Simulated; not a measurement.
The following input was run with an electronic-structure code.

```yaml
crystal:
  lattice:
    - [3.0497161026, 0.0, 0.0]
    - [0.0, 3.0497161026, 0.0]
    - [0.0, 0.0, 3.0497161026]
  atoms:
    - { symbol: Ti, position: [0.5, 0.5, 0.5] }
    - { symbol: Fe, position: [0.0, 0.0, 0.0] }
basis:
  ecutwfc: 420
kpoints:
  mp_grid: { grid: [14, 14, 14] }
hamiltonian:
  xc: pbe
scf:
  occupations: { method: gaussian, width: 0.1 }
output:
  forces: true
  stress: true
  eigenvalues: true
```

Run as
```bash
dft run input.yaml --threads 1 --pin off --max-ram 2560MiB --backend cpu --events-out ev --progress --plain --runs-dir out
```

The calculation used DFT PBE, scalar-relativistic, plane waves, PAW.

From the run's log, abridged (iterations and final results):

```
SCF iter   1: F=—  HF=-6980.876953 eV  |F-HF|=—  |Δ(HF+E_count)|=         —  Δρ=1.98e-3  dr2=8.09e-4  ethr=1.77e-3  ⟨swp⟩=3.6  Hψ=7946  notcnv=0
SCF iter   2: F=—  HF=-6980.877197 eV  |F-HF|=—  |Δ(HF+E_count)|=   2.44e-4  Δρ=1.40e-3  dr2=5.14e-4  ethr=2.89e-6  ⟨swp⟩=2.1  Hψ=3989  notcnv=0
SCF iter   3: F=—  HF=-6980.877226 eV  |F-HF|=—  |Δ(HF+E_count)|=   2.84e-5  Δρ=3.09e-4  dr2=2.38e-5  ethr=1.84e-6  ⟨swp⟩=1.1  Hψ=2170  notcnv=0
SCF iter   4: F=—  HF=-6980.877215 eV  |F-HF|=—  |Δ(HF+E_count)|=   1.08e-5  Δρ=2.12e-4  dr2=1.00e-5  ethr=8.48e-8  ⟨swp⟩=2.3  Hψ=3503  notcnv=0
SCF iter   5: F=—  HF=-6980.877215 eV  |F-HF|=—  |Δ(HF+E_count)|=   1.62e-7  Δρ=8.89e-5  dr2=1.72e-6  ethr=3.57e-8  ⟨swp⟩=1.0  Hψ=2160  notcnv=0
SCF iter   6: F=-6980.877215 eV  HF=-6980.877215 eV  |F-HF|=6.58e-8  |Δ(HF+E_count)|=   1.14e-7  Δρ=1.64e-5  dr2=6.02e-8  ethr=3.57e-10  ⟨swp⟩=3.0  Hψ=7849  notcnv=0
SCF 1 converged in 6 iterations: F = -6980.877215 eV  dr2 = 6.02e-8
SCF converged after 6 iterations
Free energy (F): -6980.877215 eV
Harris-Foulkes:  -6980.877215 eV  (|F-HF|=6.58e-8)
Internal energy: -6980.874928 eV  (E = F + TS)
E sigma→0 (E₀):  -6980.876072 eV
Entropy (-TS):   -0.002286 eV (-1.143 meV/atom)
Fermi energy:    15.577405 eV
--- Per-component energies (eV) ---
  E_band       = -392.429177
  E_kinetic    = 623.828534
  E_local      = -3088.616261  (includes V_loc(G=0)·N_el)
  E_nonlocal   = 221.793346
  E_hartree    = 1296.028803
  E_xc         = -215.715186
  E_vxc        = -274.206585  (∫ρ·V_xc dr)
  E_paw        = -2411.860576  (= ΣΔE_a)
  E_vpaw       = -467.270440  (= ΣTr[D̂ρ^β])
  E_aug_tail   = 0.001034  (compensation charges beyond the density's cutoff)
  E_ewald      = -3406.334622
  E_smearing   = -0.002286  (= −TS)
--- Forces (eV/Å), atoms counted from 1 ---
  atom   1  Ti     0.00000000     0.00000000     0.00000000
  atom   2  Fe     0.00000000     0.00000000     0.00000000
--- Stress (GPa, compression-positive) ---
      -15.064749       0.000000       0.000000
        0.000000     -15.064749       0.000000
        0.000000       0.000000     -15.064749
  P = ⅓ Tr σ = -15.0647 GPa (-150.647 kbar)
--- Band table (eV; the first three rows and the last of 120) ---
  k-point 0: bands = ["-71.1971", "-41.4333", "-37.2514", "-37.2514", "-37.2514", "-17.5545", "-17.5545", "-17.5545", "8.4533", "12.3456", "12.3456", "14.7134", "14.7134", "14.7134", "16.7599", "16.7599", "18.4190", "18.4190"]
  k-point 1: bands = ["-71.1970", "-41.4323", "-37.2526", "-37.2513", "-37.2513", "-17.5667", "-17.5537", "-17.5537", "8.5502", "12.3895", "12.3909", "14.7062", "14.7062", "14.7337", "16.7058", "16.7800", "18.2850", "18.2850"]
  k-point 2: bands = ["-71.1967", "-41.4297", "-37.2557", "-37.2509", "-37.2509", "-17.6009", "-17.5514", "-17.5514", "8.8360", "12.5088", "12.5245", "14.6877", "14.6877", "14.7921", "16.5469", "16.8305", "17.9436", "17.9436"]
  k-point 119: bands = ["-71.1913", "-41.3642", "-37.2749", "-37.2749", "-37.2749", "-17.7386", "-17.7386", "-17.7386", "13.6547", "13.6547", "13.6547", "13.9149", "13.9149", "13.9149", "15.6886", "15.6886", "18.7070", "18.7070"]
```

Self-consistency was reached.

The run took 2.8 s on 1 thread of Arm Neoverse V2 (shared host), peak memory 0.34 GiB.